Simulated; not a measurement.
# LaGaO3: the cell at several levels of theory, part 2 of 3

Plane waves. Earlier steps stand in the parts before.

### Step 4. PBEsol: cell and atoms

Start: the result of step 2.

input.yaml reads:

```yaml
crystal:
  lattice:
    - [3.9139466889, 0.0, 0.0]
    - [0.0, 3.9139466889, 0.0]
    - [0.0, 0.0, 3.9139466889]
  atoms:
    - { symbol: La, position: [0.5, 0.5, 0.5] }
    - { symbol: Ga, position: [0.0, 0.0, 0.0] }
    - { symbol: O, position: [0.0, 0.5, 0.0] }
    - { symbol: O, position: [0.0, 0.0, 0.5] }
    - { symbol: O, position: [0.5, 0.0, 0.0] }
kpoints:
  mp_grid: { grid: [6, 6, 6] }
hamiltonian:
  xc: pbesol
scf:
  occupations: { method: fermi_dirac, width: 0.02 }
relax:
  f_tol: 0.005
  cell: {}
```

Run with:

```sh
$ dft run input.yaml --threads 4 --pin off --max-ram 5529MiB --backend cpu --events-out ev --progress --plain --runs-dir out
```

Output:

```text
Warning: RAYON_NUM_THREADS=4 ignored (pool sized by the plan → 4); use --threads N
Engine: dft, aarch64-unknown-linux-gnu
Pseudopotentials: kind: paw
Pseudopotential: La, paw, valence charge 11, recommended cutoff 420 eV (normal), La.paw
Pseudopotential: Ga, paw, valence charge 13, recommended cutoff 420 eV (normal), Ga.paw
Pseudopotential: O, paw, valence charge 6, recommended cutoff 420 eV (normal), O.paw
Functional definition: PBEsol
  exchange = pbesol_x
  correlation = pbesol_c
Crystal: 5 atoms, lattice volume = 59.958 Å³
Basis set: ecut = 420 eV, 1189 PW (Γ), exchange–correlation on 54×54×54 points (8 copies of the dense FFT grid, shifted against one another)
Bands: 26, of which v1, the nominal top of the filled ones, is band 21 counted from 1 (20 counted from 0)
Symmetry: 48 space group operations
Space group: Pm-3m (ITA 221), of the structure as read, at distance tolerance 3.9e-5 Å
k-points: 20 of 216
Non-local potential: La, projectors of the file, l = 0: 3, l = 1: 2, l = 2: 2, l = 3: 3
Non-local potential: Ga, projectors of the file, l = 0: 2, l = 1: 2, l = 2: 3, l = 3: 1
Non-local potential: O, projectors of the file, l = 0: 2, l = 1: 2, l = 2: 1
PAW form: soft (Blöchl's): semilocal exchange-correlation on the pseudo side does not see the compensation charge
PAW frozen core: La, regenerated for the run's functional, and the local potential with it (the file was generated under x = pbe(κ = 0.804, μ = 0.2195149727645171), c = pbe(β = 0.06672455060314922))
PAW frozen core: Ga, regenerated for the run's functional, and the local potential with it (the file was generated under x = pbe(κ = 0.804, μ = 0.2195149727645171), c = pbe(β = 0.06672455060314922))
PAW frozen core: O, regenerated for the run's functional, and the local potential with it (the file was generated under x = pbe(κ = 0.804, μ = 0.2195149727645171), c = pbe(β = 0.06672455060314922))
PAW one-centre angular grid: La, 590 points (default); XC on 64 Gauss nodes
PAW one-centre angular grid: Ga, 590 points (default); XC on 64 Gauss nodes
PAW one-centre angular grid: O, 110 points (default); XC on 64 Gauss nodes
Initial density: superposition of atomic densities (neutral atoms: chi_scale 0, normalization atom), corrected by the library's trained network
Initial wavefunctions: pseudopotential atomic-orbital guess
Functional: x = pbesol(κ = 0.804, μ = 0.12345679012345678), c = pbesol(β = 0.046)
SCF iter   1: F=—  HF=-11592.925413 eV  |F-HF|=—  |Δ(HF+E_count)|=         —  Δρ=1.93e-2  dr2=1.92e-1  ethr=1.77e-3  ⟨swp⟩=4.8  Hψ=2193  notcnv=0
preconditioner: auto → Resta (q_TF=auto, 2.571 Å⁻¹)  ε∞=6.2  [insulator: Δε(μ)=3.021 eV  Ē_g=13.646 eV  σ=0.020 eV  W_gap=1.00  n_scr=18 (ndim 8)  ℏωp=31.1 eV  f_vac=0.000  D(μ)=0.00/eV (n_scr^D=0)  ε∞_Penn≈6.2]
SCF iter   2: F=—  HF=-11592.879497 eV  |F-HF|=—  |Δ(HF+E_count)|=   4.59e-2  Δρ=3.93e-3  dr2=4.62e-3  ethr=4.58e-4  ⟨swp⟩=2.0  Hψ=996  notcnv=0  defer=14
SCF iter   3: F=—  HF=-11592.878642 eV  |F-HF|=—  |Δ(HF+E_count)|=   8.55e-4  Δρ=1.50e-3  dr2=7.89e-4  ethr=1.10e-5  ⟨swp⟩=2.2  Hψ=1016  notcnv=0  defer=14
SCF iter   4: F=—  HF=-11592.878662 eV  |F-HF|=—  |Δ(HF+E_count)|=   2.04e-5  Δρ=4.30e-4  dr2=5.93e-5  ethr=1.88e-6  ⟨swp⟩=2.0  Hψ=1012  notcnv=0  defer=14
SCF iter   5: F=—  HF=-11592.878539 eV  |F-HF|=—  |Δ(HF+E_count)|=   1.23e-4  Δρ=1.21e-4  dr2=6.43e-6  ethr=1.41e-7  ⟨swp⟩=2.0  Hψ=781  notcnv=0  defer=13
SCF iter   6: F=—  HF=-11592.878543 eV  |F-HF|=—  |Δ(HF+E_count)|=   3.75e-6  Δρ=2.53e-5  dr2=2.69e-7  ethr=1.53e-8  ⟨swp⟩=2.6  Hψ=891  notcnv=0  defer=13
SCF iter   7: F=-11592.878543 eV  HF=-11592.878543 eV  |F-HF|=1.52e-9  |Δ(HF+E_count)|=   1.92e-7  Δρ=4.69e-6  dr2=1.93e-8  ethr=2.38e-10  ⟨swp⟩=4.0  Hψ=1808  notcnv=0
SCF 1 converged in 7 iterations: F = -11592.878543 eV  dr2 = 1.93e-8
relax step   1: F+E_penalty+E_count = -11592.87854297 eV  Δ(F+E_penalty+E_count) = +0.000e0 eV  max|allowed force component| = 2.230e-29 eV/Å  Δτ_max = 0.0000 Å  P = -6.793 GPa  Ω = 59.958 Å³  (7 SCF iters, dr2 threshold 1.00e-7 eV, accepted)
Crystal: 5 atoms, lattice volume = 57.927 Å³
Basis set: ecut = 420 eV, 1141 PW (Γ), exchange–correlation on 54×54×54 points (8 copies of the dense FFT grid, shifted against one another)
Initial density: handed on by an earlier stage of this run
Initial wavefunctions: those handed on with the density
iter 1 solved again at ethr=1.15e-5 eV; its pass at ethr=3.10e-3 eV (dr2=4.83e-3 eV) is discarded
SCF iter   1: F=—  HF=-11592.936115 eV  |F-HF|=—  |Δ(HF+E_count)|=         —  Δρ=3.76e-3  dr2=4.98e-3  ethr=1.15e-5  ⟨swp⟩=1.4  Hψ=3300  notcnv=0
preconditioner: auto → Resta (q_TF=auto, 2.586 Å⁻¹)  ε∞=6.1  [insulator: Δε(μ)=3.357 eV  Ē_g=13.970 eV  σ=0.020 eV  W_gap=1.00  n_scr=18 (ndim 8)  ℏωp=31.6 eV  f_vac=0.000  D(μ)=0.00/eV (n_scr^D=0)  ε∞_Penn≈6.1]
SCF iter   2: F=—  HF=-11592.934868 eV  |F-HF|=—  |Δ(HF+E_count)|=   1.25e-3  Δρ=1.13e-3  dr2=5.44e-4  ethr=1.15e-5  ⟨swp⟩=2.0  Hψ=1019  notcnv=0
SCF iter   3: F=—  HF=-11592.934841 eV  |F-HF|=—  |Δ(HF+E_count)|=   2.68e-5  Δρ=6.25e-4  dr2=1.65e-4  ethr=1.29e-6  ⟨swp⟩=2.1  Hψ=933  notcnv=0
SCF iter   4: F=—  HF=-11592.934770 eV  |F-HF|=—  |Δ(HF+E_count)|=   7.08e-5  Δρ=9.87e-5  dr2=3.27e-6  ethr=3.94e-7  ⟨swp⟩=2.3  Hψ=867  notcnv=0
SCF iter   5: F=-11592.934771 eV  HF=-11592.934772 eV  |F-HF|=5.96e-7  |Δ(HF+E_count)|=   1.40e-6  Δρ=3.10e-5  dr2=3.39e-7  ethr=1.19e-9  ⟨swp⟩=4.3  Hψ=1870  notcnv=0
SCF 2 converged in 5 iterations: F = -11592.934771 eV  dr2 = 3.39e-7
relax step   2: F+E_penalty+E_count = -11592.93477109 eV  Δ(F+E_penalty+E_count) = -5.623e-2 eV  max|allowed force component| = 1.735e-30 eV/Å  Δτ_max = 0.0000 Å  P = -0.453 GPa  Ω = 57.927 Å³  energy of the carried Pulay correction = +9.111e-3 eV  (5 SCF iters, dr2 threshold 5.00e-7 eV, accepted)
Crystal: 5 atoms, lattice volume = 57.787 Å³
iter 1 solved again at ethr=8.40e-8 eV; its pass at ethr=3.10e-3 eV (dr2=3.53e-5 eV) is discarded
SCF iter   1: F=—  HF=-11592.935681 eV  |F-HF|=—  |Δ(HF+E_count)|=         —  Δρ=2.81e-4  dr2=2.99e-5  ethr=8.40e-8  ⟨swp⟩=2.0  Hψ=3146  notcnv=0
preconditioner: auto → Resta (q_TF=auto, 2.587 Å⁻¹)  ε∞=6.1  [insulator: Δε(μ)=3.346 eV  Ē_g=13.975 eV  σ=0.020 eV  W_gap=1.00  n_scr=18 (ndim 8)  ℏωp=31.7 eV  f_vac=0.000  D(μ)=0.00/eV (n_scr^D=0)  ε∞_Penn≈6.1]
SCF iter   2: F=—  HF=-11592.935596 eV  |F-HF|=—  |Δ(HF+E_count)|=   8.51e-5  Δρ=8.22e-5  dr2=3.08e-6  ethr=7.12e-8  ⟨swp⟩=2.0  Hψ=919  notcnv=0
SCF iter   3: F=—  HF=-11592.935595 eV  |F-HF|=—  |Δ(HF+E_count)|=   6.69e-8  Δρ=4.60e-5  dr2=9.45e-7  ethr=1.19e-9  ⟨swp⟩=4.0  Hψ=1829  notcnv=0
SCF iter   4: F=-11592.935596 eV  HF=-11592.935596 eV  |F-HF|=4.59e-9  |Δ(HF+E_count)|=   9.57e-8  Δρ=7.52e-6  dr2=1.86e-8  ethr=1.19e-9  ⟨swp⟩=4.0  Hψ=1821  notcnv=0
SCF 3 converged in 4 iterations: F = -11592.935596 eV  dr2 = 1.86e-8
relax step   3: F+E_penalty+E_count = -11592.93559557 eV  Δ(F+E_penalty+E_count) = -8.245e-4 eV  max|allowed force component| = 3.681e-30 eV/Å  Δτ_max = 0.0000 Å  P = +0.028 GPa  Ω = 57.787 Å³  energy of the carried Pulay correction = +9.749e-3 eV  (4 SCF iters, dr2 threshold 5.00e-7 eV, accepted)
Initial wavefunctions: pseudopotential atomic-orbital guess (no wavefunctions were taken with the density)
iter 1 solved again at ethr=2.29e-8 eV; its pass at ethr=3.10e-3 eV (dr2=9.64e-6 eV) is discarded
SCF iter   1: F=—  HF=-11592.927771 eV  |F-HF|=—  |Δ(HF+E_count)|=         —  Δρ=3.02e-4  dr2=7.86e-6  ethr=2.29e-8  ⟨swp⟩=3.2  Hψ=3896  notcnv=0
preconditioner: auto → Resta (q_TF=auto, 2.587 Å⁻¹)  ε∞=6.1  [insulator: Δε(μ)=3.343 eV  Ē_g=13.975 eV  σ=0.020 eV  W_gap=1.00  n_scr=18 (ndim 8)  ℏωp=31.7 eV  f_vac=0.000  D(μ)=0.00/eV (n_scr^D=0)  ε∞_Penn≈6.1]
SCF iter   2: F=—  HF=-11592.927693 eV  |F-HF|=—  |Δ(HF+E_count)|=   7.81e-5  Δρ=1.51e-4  dr2=2.75e-6  ethr=1.87e-8  ⟨swp⟩=2.0  Hψ=914  notcnv=0
SCF iter   3: F=—  HF=-11592.927696 eV  |F-HF|=—  |Δ(HF+E_count)|=   2.68e-6  Δρ=5.78e-5  dr2=2.76e-7  ethr=6.55e-9  ⟨swp⟩=2.5  Hψ=884  notcnv=0
SCF iter   4: F=—  HF=-11592.927696 eV  |F-HF|=—  |Δ(HF+E_count)|=   2.61e-7  Δρ=3.61e-6  dr2=7.05e-9  ethr=6.57e-10  ⟨swp⟩=2.0  Hψ=920  notcnv=0
SCF iter   5: F=—  HF=-11592.927696 eV  |F-HF|=—  |Δ(HF+E_count)|=   1.13e-9  Δρ=1.31e-6  dr2=5.04e-10  ethr=1.68e-11  ⟨swp⟩=2.0  Hψ=918  notcnv=0
SCF iter   6: F=—  HF=-11592.927696 eV  |F-HF|=—  |Δ(HF+E_count)|=  2.80e-10  Δρ=4.87e-7  dr2=1.18e-10  ethr=1.00e-12  ⟨swp⟩=4.8  Hψ=1904  notcnv=0
SCF iter   7: F=-11592.927696 eV  HF=-11592.927696 eV  |F-HF|=3.64e-12  |Δ(HF+E_count)|=  7.46e-11  Δρ=1.29e-7  dr2=9.13e-12  ethr=1.00e-12  ⟨swp⟩=4.0  Hψ=1808  notcnv=0
SCF 4 converged in 7 iterations: F = -11592.927696 eV  dr2 = 9.13e-12
relax step   4: F+E_penalty+E_count = -11592.92769623 eV  Δ(F+E_penalty+E_count) = +7.899e-3 eV  max|allowed force component| = 3.852e-30 eV/Å  Δτ_max = 0.0000 Å  P = -0.225 GPa  Ω = 57.787 Å³  stress off target by 2.25e-1 GPa  SCF on the basis re-selected at this cell (its energy is not comparable with the rows above)  (7 SCF iters)
basis re-selected at this cell: Δ(F+E_penalty+E_count) = +7.899e-3 eV, ΔP = -0.253 GPa vs the last step (what re-selecting the basis moved, of the pressure what is left beyond the Pulay correction that the steps carried, after the strain that the cell walked since its last selection, with what the two solves' SCF thresholds leave and, on support functions, any second-order correction that the steps lacked; it is no measure of the basis error at this ecutwfc). This SCF's stress stands 2.25e-1 GPa from its target on what of the cell is left free (relax.cell.stress_tol is 5.00e-2 GPa) and its largest allowed force component is 3.85e-30 eV/Å (relax.f_tol is 5.00e-3 eV/Å): not within both, so this SCF does not close the relaxation
Crystal: 5 atoms, lattice volume = 57.722 Å³
iter 1 solved again at ethr=1.75e-8 eV; its pass at ethr=3.10e-3 eV (dr2=7.33e-6 eV) is discarded
SCF iter   1: F=—  HF=-11592.928114 eV  |F-HF|=—  |Δ(HF+E_count)|=         —  Δρ=1.30e-4  dr2=6.07e-6  ethr=1.75e-8  ⟨swp⟩=2.0  Hψ=3119  notcnv=0
preconditioner: auto → Resta (q_TF=auto, 2.587 Å⁻¹)  ε∞=6.1  [insulator: Δε(μ)=3.346 eV  Ē_g=13.981 eV  σ=0.020 eV  W_gap=1.00  n_scr=18 (ndim 8)  ℏωp=31.7 eV  f_vac=0.000  D(μ)=0.00/eV (n_scr^D=0)  ε∞_Penn≈6.1]
SCF iter   2: F=—  HF=-11592.928033 eV  |F-HF|=—  |Δ(HF+E_count)|=   8.03e-5  Δρ=3.81e-5  dr2=6.08e-7  ethr=1.45e-8  ⟨swp⟩=2.0  Hψ=919  notcnv=0
SCF iter   3: F=—  HF=-11592.928033 eV  |F-HF|=—  |Δ(HF+E_count)|=   2.24e-8  Δρ=2.12e-5  dr2=1.87e-7  ethr=3.02e-10  ⟨swp⟩=4.0  Hψ=1836  notcnv=0
SCF iter   4: F=-11592.928033 eV  HF=-11592.928033 eV  |F-HF|=1.13e-9  |Δ(HF+E_count)|=   1.35e-8  Δρ=3.45e-6  dr2=3.78e-9  ethr=3.02e-10  ⟨swp⟩=4.0  Hψ=1803  notcnv=0
SCF 5 converged in 4 iterations: F = -11592.928033 eV  dr2 = 3.78e-9
relax step   5: F+E_penalty+E_count = -11592.92803326 eV  Δ(F+E_penalty+E_count) = -3.370e-4 eV  max|allowed force component| = 3.116e-30 eV/Å  Δτ_max = 0.0000 Å  P = -0.001 GPa  Ω = 57.722 Å³  energy of the carried Pulay correction = +2.909e-4 eV  (4 SCF iters, dr2 threshold 1.27e-7 eV, accepted)
iter 1 solved again at ethr=3.32e-9 eV; its pass at ethr=3.10e-3 eV (dr2=1.39e-6 eV) is discarded
SCF iter   1: F=—  HF=-11592.927802 eV  |F-HF|=—  |Δ(HF+E_count)|=         —  Δρ=1.25e-5  dr2=1.59e-8  ethr=3.32e-9  ⟨swp⟩=3.9  Hψ=3993  notcnv=0
preconditioner: auto → Resta (q_TF=auto, 2.587 Å⁻¹)  ε∞=6.1  [insulator: Δε(μ)=3.345 eV  Ē_g=13.981 eV  σ=0.020 eV  W_gap=1.00  n_scr=18 (ndim 8)  ℏωp=31.7 eV  f_vac=0.000  D(μ)=0.00/eV (n_scr^D=0)  ε∞_Penn≈6.1]
SCF iter   2: F=—  HF=-11592.927723 eV  |F-HF|=—  |Δ(HF+E_count)|=   7.88e-5  Δρ=6.30e-6  dr2=6.29e-9  ethr=3.79e-11  ⟨swp⟩=2.0  Hψ=940  notcnv=0
SCF iter   3: F=—  HF=-11592.927723 eV  |F-HF|=—  |Δ(HF+E_count)|=   2.11e-9  Δρ=2.60e-6  dr2=1.01e-9  ethr=1.50e-11  ⟨swp⟩=2.3  Hψ=780  notcnv=0
SCF iter   4: F=—  HF=-11592.927723 eV  |F-HF|=—  |Δ(HF+E_count)|=  4.17e-10  Δρ=4.31e-7  dr2=6.70e-11  ethr=2.41e-12  ⟨swp⟩=3.0  Hψ=1041  notcnv=0
SCF iter   5: F=-11592.927723 eV  HF=-11592.927723 eV  |F-HF|=9.09e-12  |Δ(HF+E_count)|=  5.46e-12  Δρ=1.97e-7  dr2=1.00e-11  ethr=1.00e-12  ⟨swp⟩=4.0  Hψ=1772  notcnv=0
SCF 6 converged in 5 iterations: F = -11592.927723 eV  dr2 = 1.00e-11
relax step   6: F+E_penalty+E_count = -11592.92772344 eV  Δ(F+E_penalty+E_count) = +3.098e-4 eV  max|allowed force component| = 2.498e-30 eV/Å  Δτ_max = 0.0000 Å  P = -0.006 GPa  Ω = 57.722 Å³  stress off target by 6.02e-3 GPa  SCF on the basis re-selected at this cell (its energy is not comparable with the rows above)  (5 SCF iters)
basis re-selected at this cell: Δ(F+E_penalty+E_count) = +3.098e-4 eV, ΔP = -0.005 GPa vs the last step (what re-selecting the basis moved, of the pressure what is left beyond the Pulay correction that the steps carried, after the strain that the cell walked since its last selection, with what the two solves' SCF thresholds leave and, on support functions, any second-order correction that the steps lacked; it is no measure of the basis error at this ecutwfc). This SCF's stress stands 6.02e-3 GPa from its target on what of the cell is left free (relax.cell.stress_tol is 5.00e-2 GPa) and its largest allowed force component is 2.50e-30 eV/Å (relax.f_tol is 5.00e-3 eV/Å): within both
SCF converged after 5 iterations
Free energy (F): -11592.927723 eV
Harris-Foulkes:  -11592.927723 eV  (|F-HF|=9.09e-12)
Internal energy: -11592.927723 eV  (E = F + TS)
E sigma→0 (E₀):  -11592.927723 eV
Fermi energy:    13.314968 eV
--- Per-component energies (eV) ---
  E_band       = 78.426268
  E_kinetic    = 835.885165
  E_local      = -2967.362302  (includes V_loc(G=0)·N_el)
  E_nonlocal   = 678.560626
  E_hartree    = 1310.679934
  E_xc         = -426.290590
  E_vxc        = -487.554297  (∫ρ·V_xc dr)
  E_paw        = -7746.701950  (= ΣΔE_a)
  E_vpaw       = -602.470159  (= ΣTr[D̂ρ^β])
  E_aug_tail   = 0.007415  (compensation charges beyond the density's cutoff)
  E_ewald      = -3278.844372
  E_core_change = 1.138351  (= ΣΔE_core)
  E_smearing   = -0.000000  (= −TS)
  E_closure    = -0.000000  (closes the sum)
  Σ components = -11592.927723   (vs F -11592.927723, Δ=0.00e0)
--- Forces (eV/Å), atoms counted from 1 ---
  atom   1  La    -0.00000000     0.00000000     0.00000000
  atom   2  Ga     0.00000000    -0.00000000     0.00000000
  atom   3  O      0.00000000    -0.00000000     0.00000000
  atom   4  O     -0.00000000    -0.00000000    -0.00000000
  atom   5  O      0.00000000    -0.00000000    -0.00000000
  max |Σ_I F_I| component: 4.60e-30 eV/Å
--- Stress (GPa, compression-positive) ---
       -0.006021      -0.000000       0.000000
       -0.000000      -0.006021      -0.000000
        0.000000      -0.000000      -0.006021
  P = ⅓ Tr σ = -0.0060 GPa (-0.060 kbar)
--- Relaxed structure (4 steps of the walk, 4 accepted, 2 SCFs on fresh bases) ---
  F+E_penalty+E_count = -11592.92772344 eV   max|allowed force component| = 2.498e-30 eV/Å   (the final SCF, on the basis selected at the relaxed cell)
  cell:  # Å, volume = 57.7217 Å³
    - [3.8646758314729186, 3.8518598887744713e-34, -6.419766481290786e-35]
    - [3.8518598887744713e-34, 3.8646758314729186, 0.0]
    - [-1.2839532962581572e-34, 0.0, 3.8646758314729186]
  atoms:
    - { symbol: La, position: [0.5, 0.5, 0.5] }
    - { symbol: Ga, position: [1.1521589273702981e-47, 9.841370347986252e-36, -2.296319747863667e-35] }
    - { symbol: O, position: [6.104594597850575e-48, 0.5, 2.6243654261299947e-35] }
    - { symbol: O, position: [6.0618303624891e-48, -2.2963197478637927e-35, 0.5] }
    - { symbol: O, position: [0.5, 2.624365426130359e-35, -2.2963197478637838e-35] }
```

It took 4 s on 4 threads of Arm Neoverse V1, shared host; peak memory 0.39 GiB.

Step by step:

| step | energy change (meV/atom) | largest force (eV/Å) | pressure (GPa) | volume (Å³/atom) |
| --- | --- | --- | --- | --- |
| 1 | 0.0 | 0.0000 | -6.79 | 11.992 |
| 2 | -11.2 | 0.0000 | -0.45 | 11.585 |
| 3 | -11.4 | 0.0000 | 0.03 | 11.557 |
| 4 | -9.8 | 0.0000 | -0.23 | 11.557 |
| 5 | -9.9 | 0.0000 | 0.00 | 11.544 |
| 6 | -9.8 | 0.0000 | -0.01 | 11.544 |

Steps 4, 6 solve the same cell on a plane-wave basis chosen anew, so the energy can jump there without a move.

The table lists every geometry solved, with passes on a fresh basis, whose energies don't compare exactly with the rows above.

|  | before | after | change |
| --- | --- | --- | --- |
| a (Å) | 3.914 | 3.865 | -1.26 % |
| volume (Å³/atom) | 11.992 | 11.544 | -3.73 % |
| shortest distance (Å) | 1.957 | 1.932 | -1.26 % |
| space group | Pm-3m | Pm-3m | same |

(Part 2 of 3 ends here.)
